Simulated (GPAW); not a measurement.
# W (Pm-3n) in GPAW: notebook

One crystal, W, is run at these levels: PBEsol; tasks: relaxation of cell and atoms.

All numbers are computed with GPAW 26.7.0; they aren't measurements. Logs are shortened: lines on timing, memory, paths and dates and some standing lists are left out, and cuts for length are marked. The log counts tension as positive stress, the text compression.

### 1 The structure

The structure is cubic, space group Pm-3n (No. 223). Conventional cell: a = 5.083 Å, b = 5.083 Å, c = 5.083 Å, α = 90.00°, β = 90.00°, γ = 90.00°. W (site symmetry -4m2) is surrounded by 6 W at 2.54 to 2.84 Å. Around W (site symmetry m-3) lie 12 W at 2.84 Å.

This isn't the form of W at room conditions, which is bcc.

### 2 Relaxation of cell and atoms, PBEsol

File run.py:

```python
from ase import Atoms
from ase.filters import FrechetCellFilter
from ase.io import write
from ase.optimize import BFGS
from gpaw import GPAW, PW, setup_paths

setup_paths.insert(0, '.')

atoms = Atoms(['W', 'W', 'W', 'W', 'W', 'W', 'W', 'W'],
              cell=[[5.083, 0.0, 0.0],
                    [0.0, 5.083, 0.0],
                    [0.0, 0.0, 5.083]],
              scaled_positions=[[0.5, 0.25, 0.0],
                                [0.5, 0.75, 0.0],
                                [0.75, 0.0, 0.5],
                                [0.25, 0.0, 0.5],
                                [0.0, 0.5, 0.75],
                                [0.0, 0.5, 0.25],
                                [0.5, 0.5, 0.5],
                                [0.0, 0.0, 0.0]],
              pbc=True)

calc = GPAW(mode=PW(600),
            xc='PBEsol',
            kpts={'size': (4, 4, 4), 'gamma': True},
            occupations={'name': 'fermi-dirac', 'width': 0.05},
            nbands=94,
            convergence={'density': 1e-05, 'forces': 0.0001},
            maxiter=150,
            txt='gpaw.txt')
atoms.calc = calc
opt = BFGS(FrechetCellFilter(atoms), trajectory='relax.traj', logfile='-')
done = opt.run(fmax=0.02, steps=60)
calc.write('gs.gpw')
write('result.traj', atoms)
print('Converged:', done)
print('Cell:', atoms.cell.cellpar().round(4))
print('Volume:', round(atoms.get_volume(), 4))
print(atoms.get_scaled_positions().round(5))
```

Potentials or basis: PAW data sets generated in the run's folder for this functional, pw.

Run with:

```sh
> gpaw-setup -f PBEsol W
> OMP_NUM_THREADS=1 python run.py
```

gpaw.txt:

```text
__  _  _
 | _ |_)|_||  |
 |__||  | ||/\| - 26.7.0

Input parameters:
  mode=PW(ecut=600.0),
  convergence={'density': 1e-05, 'forces': 0.0001},
  kpts=MonkhorstPack(size=(4, 4, 4), gamma=True),
  maxiter=150,
  nbands=94,
  occupations=Occupations(name='fermi-dirac', width=0.05),
  xc=XC(name='PBEsol')

Diagonalizing LCAO Hamiltonian
Converting LCAO to pw mode
    .-----------.
   /|           |
  / |           |
 * W|           |
 |  |           |
 |  |    W      |
 | WW-----W-----.
 | /     W     /
 |/     W     /
 W-----------*

Atoms  # Å, Bohr magnetons
|   | symbol |        x |        y |        z |    initial magnetic moments |
|---|--------|----------|----------|----------|-----------------------------|
| 0 |      W | 2.541500 | 1.270750 | 0.000000 | ( 0.0000,  0.0000,  0.0000) |
| 1 |      W | 2.541500 | 3.812250 | 0.000000 | ( 0.0000,  0.0000,  0.0000) |
| 2 |      W | 3.812250 | 0.000000 | 2.541500 | ( 0.0000,  0.0000,  0.0000) |
| 3 |      W | 1.270750 | 0.000000 | 2.541500 | ( 0.0000,  0.0000,  0.0000) |
| 4 |      W | 0.000000 | 2.541500 | 3.812250 | ( 0.0000,  0.0000,  0.0000) |
| 5 |      W | 0.000000 | 2.541500 | 1.270750 | ( 0.0000,  0.0000,  0.0000) |
| 6 |      W | 2.541500 | 2.541500 | 2.541500 | ( 0.0000,  0.0000,  0.0000) |
| 7 |      W | 0.000000 | 0.000000 | 0.000000 | ( 0.0000,  0.0000,  0.0000) |

Unit cell  # Å
| periodic |        x |        y |        z |  lengths |    angles |
|----------|----------|----------|----------|----------|-----------|
|      yes | 5.083000 | 0.000000 | 0.000000 | 5.083000 | 90.000000 |
|      yes | 0.000000 | 5.083000 | 0.000000 | 5.083000 | 90.000000 |
|      yes | 0.000000 | 0.000000 | 5.083000 | 5.083000 | 90.000000 |

Number of symmetries: 24
Symmetry operations  # r_c * U_cc + t_c -> r_c
|    | kind |            matrix            |
|----|------|------------------------------|
|  0 |  E   |  1, 0, 0,  0, 1, 0,  0, 0, 1 |
|  1 |  σ   |  1, 0, 0,  0, 1, 0,  0, 0,-1 |
|  2 |  σ   |  1, 0, 0,  0,-1, 0,  0, 0, 1 |
|  3 |  C2  |  1, 0, 0,  0,-1, 0,  0, 0,-1 |
|  4 |  C3  |  0, 1, 0,  0, 0, 1,  1, 0, 0 |
|  5 |  S6  |  0, 1, 0,  0, 0, 1, -1, 0, 0 |
|  6 |  S6  |  0, 1, 0,  0, 0,-1,  1, 0, 0 |
|  7 |  C3  |  0, 1, 0,  0, 0,-1, -1, 0, 0 |
|  8 |  C3  |  0, 0, 1,  1, 0, 0,  0, 1, 0 |
[... 194 lines left out ...]
Forces  # eV/Ang
|        x |        y |        z |
|----------|----------|----------|
|  0.00000 | -0.00001 |  0.00000 |  # W    0
|  0.00000 |  0.00001 |  0.00000 |  # W    1
|  0.00001 |  0.00000 |  0.00000 |  # W    2
| -0.00001 |  0.00000 |  0.00000 |  # W    3
|  0.00000 |  0.00000 |  0.00001 |  # W    4
|  0.00000 |  0.00000 | -0.00001 |  # W    5
|  0.00000 |  0.00000 |  0.00000 |  # W    6
|  0.00000 |  0.00000 |  0.00000 |  # W    7

Interpolating wave functions to new cell
    .-----------.
[... 278 lines left out ...]
|  0 |  E   |  1, 0, 0,  0, 1, 0,  0, 0, 1 |
|  1 |  σ   |  1, 0, 0,  0, 1, 0,  0, 0,-1 |
|  2 |  σ   |  1, 0, 0,  0,-1, 0,  0, 0, 1 |
|  3 |  C2  |  1, 0, 0,  0,-1, 0,  0, 0,-1 |
|  4 |  C3  |  0, 1, 0,  0, 0, 1,  1, 0, 0 |
|  5 |  S6  |  0, 1, 0,  0, 0, 1, -1, 0, 0 |
|  6 |  S6  |  0, 1, 0,  0, 0,-1,  1, 0, 0 |
|  7 |  C3  |  0, 1, 0,  0, 0,-1, -1, 0, 0 |
|  8 |  C3  |  0, 0, 1,  1, 0, 0,  0, 1, 0 |
[... 182 lines left out ...]
No gap
No difference between direct/indirect transitions

Stress tensor  # eV/Ang^3
|         x |         y |         z |
|-----------|-----------|-----------|
| -0.002065 |  0.000000 |  0.000000 |
|  0.000000 | -0.002065 |  0.000000 |
|  0.000000 |  0.000000 | -0.002065 |

Forces  # eV/Ang
|        x |        y |        z |
|----------|----------|----------|
|  0.00000 | -0.00007 |  0.00000 |  # W    0
|  0.00000 |  0.00007 |  0.00000 |  # W    1
|  0.00007 |  0.00000 |  0.00000 |  # W    2
| -0.00007 |  0.00000 |  0.00000 |  # W    3
|  0.00000 |  0.00000 |  0.00007 |  # W    4
|  0.00000 |  0.00000 | -0.00007 |  # W    5
|  0.00000 |  0.00000 |  0.00000 |  # W    6
|  0.00000 |  0.00000 | -0.00000 |  # W    7

Interpolating wave functions to new cell

         W
               W

         WW     W
                W
              W
       W

Atoms  # Å, Bohr magnetons
|   | symbol |         x |         y |        z |    initial magnetic moments |
|---|--------|-----------|-----------|----------|-----------------------------|
| 0 |      W |  2.514183 |  1.257092 | 0.000000 | ( 0.0000,  0.0000,  0.0000) |
| 1 |      W |  2.514183 |  3.771274 | 0.000000 | ( 0.0000,  0.0000,  0.0000) |
| 2 |      W |  3.771274 |  0.000000 | 2.514183 | ( 0.0000,  0.0000,  0.0000) |
| 3 |      W |  1.257092 |  0.000000 | 2.514183 | ( 0.0000,  0.0000,  0.0000) |
| 4 |      W |  0.000000 |  2.514183 | 3.771274 | ( 0.0000,  0.0000,  0.0000) |
| 5 |      W | -0.000000 |  2.514183 | 1.257092 | ( 0.0000,  0.0000,  0.0000) |
| 6 |      W |  2.514183 |  2.514183 | 2.514183 | ( 0.0000,  0.0000,  0.0000) |
| 7 |      W | -0.000000 | -0.000000 | 0.000000 | ( 0.0000,  0.0000,  0.0000) |

Unit cell  # Å
| periodic |         x |        y |        z |  lengths |    angles |
|----------|-----------|----------|----------|----------|-----------|
|      yes |  5.028366 | 0.000000 | 0.000000 | 5.028366 | 90.000000 |
|      yes |  0.000000 | 5.028366 | 0.000000 | 5.028366 | 90.000000 |
|      yes | -0.000000 | 0.000000 | 5.028366 | 5.028366 | 90.000000 |

Number of symmetries: 24
Symmetry operations  # r_c * U_cc + t_c -> r_c
|    | kind |            matrix            |
|----|------|------------------------------|
|  0 |  E   |  1, 0, 0,  0, 1, 0,  0, 0, 1 |
|  1 |  σ   |  1, 0, 0,  0, 1, 0,  0, 0,-1 |
|  2 |  σ   |  1, 0, 0,  0,-1, 0,  0, 0, 1 |
|  3 |  C2  |  1, 0, 0,  0,-1, 0,  0, 0,-1 |
|  4 |  C3  |  0, 1, 0,  0, 0, 1,  1, 0, 0 |
|  5 |  S6  |  0, 1, 0,  0, 0, 1, -1, 0, 0 |
|  6 |  S6  |  0, 1, 0,  0, 0,-1,  1, 0, 0 |
|  7 |  C3  |  0, 1, 0,  0, 0,-1, -1, 0, 0 |
|  8 |  C3  |  0, 0, 1,  1, 0, 0,  0, 1, 0 |
[... 125 lines left out ...]
SCF iterations
|iter     | |      energy | eigst |  dens |force |
|---------|-|-------------|-------|-------|------|
|iter:   1| |  -98.670506 | -3.67 |       |      |
|iter:   2| |  -98.670478 | -5.78 | -3.32 |      |
|iter:   3| |  -98.670312c| -5.51 | -3.36 |      |
|iter:   4| |  -98.670377c| -6.78 | -4.28 |      |
|iter:   5| |  -98.670331c| -7.41c| -4.11 |      |
|iter:   6| |  -98.670330c| -8.30c| -4.71 |      |
|iter:   7| |  -98.670332c| -7.53c| -4.75 |      |
|iter:   8| |  -98.670332c| -8.47c| -5.63c|      |
|iter:   9| |  -98.670332c| -9.34c| -6.08c|-3.98 |
|iter:  10| |  -98.670333c| -9.91c| -6.59c|-5.06c|

Converged in 10 steps
Energy contributions relative to reference atoms: (reference = -3509142.169390)

Energy contributions:
  Kinetic:          52.911952
  Coulomb:         -65.368521
  Zero:             -0.270070
  External:          0.000000
  Xc:              -85.934479
  Entropy:          -0.018431
  Spinorbit:         0.000000
  ----------------------------
  Free energy:     -98.679548
  Extrapolated:    -98.670333
[... 38 lines left out ...]
Forces  # eV/Ang
|        x |        y |        z |
|----------|----------|----------|
|  0.00000 | -0.00003 |  0.00000 |  # W    0
|  0.00000 |  0.00003 | -0.00000 |  # W    1
|  0.00003 |  0.00000 |  0.00000 |  # W    2
| -0.00003 |  0.00000 |  0.00000 |  # W    3
| -0.00000 | -0.00000 |  0.00003 |  # W    4
| -0.00000 |  0.00000 | -0.00003 |  # W    5
|  0.00000 | -0.00000 |  0.00000 |  # W    6
|  0.00000 | -0.00000 |  0.00000 |  # W    7

# Writing to gs.gpw (mode='')
```

Run time: 6.6 min. Hardware: 1 thread of Arm Neoverse V2, shared host; peak memory 0.38 GiB.

What came out:

```yaml
Free_energy: -98.6795 eV
Relaxed_volume: 15.89 Å³/atom
Relaxed_cell: a = 5.028 Å, b = 5.028 Å, c = 5.028 Å, α = 90.00°, β = 90.00°, γ = 90.00°
Space_group_after_relaxing_to_0.05_Å: Pm-3n (No. 223)
Energy_gained_by_relaxing: 16.4 meV/atom
Ionic_steps: 4
Pressure_after_relaxing: 0.0 GPa
Band_gap_on_the_k_mesh: none (metal or under the smearing width)
```

The path:
```csv
step,energy change (eV),largest force (eV/Å),pressure (GPa),volume (Å³)
1,0.0000,0.0000,-9.65,131.33
2,-0.0388,0.0000,-8.17,130.64
3,-0.1310,0.0001,0.33,127.00
4,-0.1311,0.0000,-0.01,127.14
```

Final structure:
```yaml
crystal:
  lattice:
    - [5.02837, 0.00000, 0.00000]
    - [0.00000, 5.02837, 0.00000]
    - [0.00000, 0.00000, 5.02837]
  atoms:
    - { symbol: W, position: [0.50000, 0.25000, 0.00000] }
    - { symbol: W, position: [0.50000, 0.75000, 0.00000] }
    - { symbol: W, position: [0.75000, 0.00000, 0.50000] }
    - { symbol: W, position: [0.25000, 0.00000, 0.50000] }
    - { symbol: W, position: [0.00000, 0.50000, 0.75000] }
    - { symbol: W, position: [0.00000, 0.50000, 0.25000] }
    - { symbol: W, position: [0.50000, 0.50000, 0.50000] }
    - { symbol: W, position: [0.00000, 0.00000, 0.00000] }
```

Levels at points of the mesh, in eV from the Fermi level:
```
           k point  band 54  band 55  band 56  band 57  band 58  band 59
(0.00, 0.00, 0.00)    -1.64    -0.61    -0.61    -0.61     1.51     1.51
(0.50, 0.00, 0.00)    -1.27    -1.09    -1.09     0.41     0.41     0.67
(0.50, 0.50, 0.00)    -1.12    -1.12     0.14     0.14     0.16     0.42
(0.50, 0.50, 0.50)    -1.53    -1.53    -1.53     1.21     1.21     1.21
```

Caveat: the real-space grid changes only in steps as the cell moves. Spin-orbit coupling is left out, which matters for the levels of W.

### 3 Relaxation of cell and atoms, PBEsol, target pressure 2 GPa, at which the enthalpy is minimised

Edit run.py of step 2 so:

```diff
@@ -4,2 +4,3 @@
 from ase.optimize import BFGS
+from ase.units import GPa
 from gpaw import GPAW, PW, setup_paths
@@ -31,3 +32,3 @@
 atoms.calc = calc
-opt = BFGS(FrechetCellFilter(atoms), trajectory='relax.traj', logfile='-')
+opt = BFGS(FrechetCellFilter(atoms, scalar_pressure=2 * GPa), trajectory='relax.traj', logfile='-')
 done = opt.run(fmax=0.02, steps=60)
```

Potentials or basis: PAW data sets generated in the run's folder for this functional, pw.

Run with:

```sh
> gpaw-setup -f PBEsol W
> OMP_NUM_THREADS=1 python run.py
```

Wall time 6.6 min (1 thread of Arm Neoverse V2, shared host); peak memory 0.39 GiB.

It converged, with:

```yaml
Free_energy: -98.6746 eV
Relaxed_volume: 15.79 Å³/atom
Relaxed_cell: a = 5.018 Å, b = 5.018 Å, c = 5.018 Å, α = 90.00°, β = 90.00°, γ = 90.00°
Space_group_after_relaxing_to_0.05_Å: Pm-3n (No. 223)
Energy_change_on_relaxing_the_enthalpy_is_what_falls: -15.8 meV/atom
Ionic_steps: 4
Pressure_after_relaxing: 2.0 GPa
Band_gap_on_the_k_mesh: none (metal or under the smearing width)
```

The path:
| step | energy change (eV) | largest force (eV/Å) | pressure (GPa) | volume (Å³) |
| --- | --- | --- | --- | --- |
| 1 | 0.0000 | 0.0000 | -9.65 | 131.33 |
| 2 | -0.0460 | 0.0000 | -7.85 | 130.49 |
| 3 | -0.1239 | 0.0001 | 2.48 | 126.17 |
| 4 | -0.1265 | 0.0001 | 1.98 | 126.36 |

Final structure:
```yaml
crystal:
  lattice:
    - [5.01803, 0.00000, 0.00000]
    - [0.00000, 5.01803, 0.00000]
    - [0.00000, 0.00000, 5.01803]
  atoms:
    - { symbol: W, position: [0.50000, 0.25000, 0.00000] }
    - { symbol: W, position: [0.50000, 0.75000, 0.00000] }
    - { symbol: W, position: [0.75000, 0.00000, 0.50000] }
    - { symbol: W, position: [0.25000, 0.00000, 0.50000] }
    - { symbol: W, position: [0.00000, 0.50000, 0.75000] }
    - { symbol: W, position: [0.00000, 0.50000, 0.25000] }
    - { symbol: W, position: [0.50000, 0.50000, 0.50000] }
    - { symbol: W, position: [0.00000, 0.00000, 0.00000] }
```

Levels at points of the mesh, in eV from the Fermi level:
```
           k point  band 52  band 53  band 54  band 55  band 56  band 57  band 58  band 59  band 60  band 61
(0.00, 0.00, 0.00)    -2.17    -1.66    -1.66    -0.62    -0.62    -0.62     1.52     1.52     1.52     1.56
(0.50, 0.00, 0.00)    -1.37    -1.28    -1.28    -1.09    -1.09     0.41     0.41     0.68     0.68     1.05
(0.50, 0.50, 0.00)    -1.83    -1.43    -1.13    -1.13     0.14     0.14     0.17     0.43     0.91     0.92
(0.50, 0.50, 0.50)    -1.53    -1.53    -1.53    -1.53    -1.53     1.22     1.22     1.22     1.22     1.22
```

Caveat: the real-space grid changes only in steps as the cell moves. Spin-orbit coupling is left out, which matters for the levels of W.

### 4 Relaxation of cell and atoms, PBEsol, target pressure 5 GPa, at which the enthalpy is minimised

Edit run.py of step 3 so:

```diff
@@ -32,3 +32,3 @@
 atoms.calc = calc
-opt = BFGS(FrechetCellFilter(atoms, scalar_pressure=2 * GPa), trajectory='relax.traj', logfile='-')
+opt = BFGS(FrechetCellFilter(atoms, scalar_pressure=5 * GPa), trajectory='relax.traj', logfile='-')
 done = opt.run(fmax=0.02, steps=60)
```

Run with:

```sh
> gpaw-setup -f PBEsol W
> OMP_NUM_THREADS=1 python run.py
```

Run time: 6.5 min. Hardware: 1 thread of Arm Neoverse V2, shared host; peak memory 0.39 GiB.

Results (log left out):

| Property | Result |
| --- | --- |
| Free energy | -98.6500 eV |
| Relaxed volume | 15.65 Å³/atom |
| Relaxed cell | a = 5.003 Å, b = 5.003 Å, c = 5.003 Å, α = 90.00°, β = 90.00°, γ = 90.00° |
| Space group after relaxing (to 0.05 Å) | Pm-3n (No. 223) |
| Energy change on relaxing (the enthalpy is what falls) | -12.8 meV/atom |
| Ionic steps | 4 |
| Pressure after relaxing | 5.0 GPa |
| Band gap on the k mesh | none (metal or under the smearing width) |

The path:
| step | energy change (eV) | largest force (eV/Å) | pressure (GPa) | volume (Å³) |
| --- | --- | --- | --- | --- |
| 1 | 0.0000 | 0.0000 | -9.65 | 131.33 |
| 2 | -0.0563 | 0.0000 | -7.38 | 130.28 |
| 3 | -0.0930 | 0.0001 | 5.74 | 124.95 |
| 4 | -0.1024 | 0.0001 | 4.97 | 125.23 |

Final structure:
```
W
1.0
     5.00307    0.00000    0.00000
     0.00000    5.00307    0.00000
     0.00000    0.00000    5.00307
W
8
Cartesian
  2.5015 1.2508 0.0000
  2.5015 3.7523 0.0000
  3.7523 0.0000 2.5015
  1.2508 0.0000 2.5015
  0.0000 2.5015 3.7523
  0.0000 2.5015 1.2508
  2.5015 2.5015 2.5015
  0.0000 0.0000 0.0000
```

Levels at points of the mesh, in eV from the Fermi level:
```csv
k point,band 52,band 53,band 54,band 55,band 56,band 57,band 58,band 59,band 60,band 61
"(0.00, 0.00, 0.00)",-2.17,-1.67,-1.67,-0.63,-0.63,-0.63,1.53,1.53,1.53,1.58
"(0.50, 0.00, 0.00)",-1.38,-1.29,-1.29,-1.09,-1.09,0.41,0.41,0.69,0.69,1.06
"(0.50, 0.50, 0.00)",-1.84,-1.45,-1.16,-1.16,0.15,0.15,0.17,0.44,0.92,0.95
"(0.50, 0.50, 0.50)",-1.52,-1.52,-1.52,-1.52,-1.52,1.23,1.23,1.23,1.23,1.23
```

Caveat: the real-space grid changes only in steps as the cell moves. The run has no spin-orbit coupling, so splittings on W are missing.

### 5 Summary

| cell | target pressure | gap on the mesh (eV) | pressure (GPa) |
| --- | --- | --- | --- |
| relaxed | - | none | 0.0 |
| relaxed to 2 GPa | 2 GPa | none | 2.0 |
| relaxed to 5 GPa | 5 GPa | none | 5.0 |

Alike in all rows: task relaxation of cell and atoms; level PBEsol; potentials or basis PAW data sets generated in the run's folder for this functional, pw; no spin polarisation; k mesh 4 × 4 × 4; cutoff (eV) 600; smearing fermi-dirac 0.05 eV.

Caveats: the real-space grid changes only in steps as the cell moves.

Absolute energies hang on the potentials; compare differences alone.
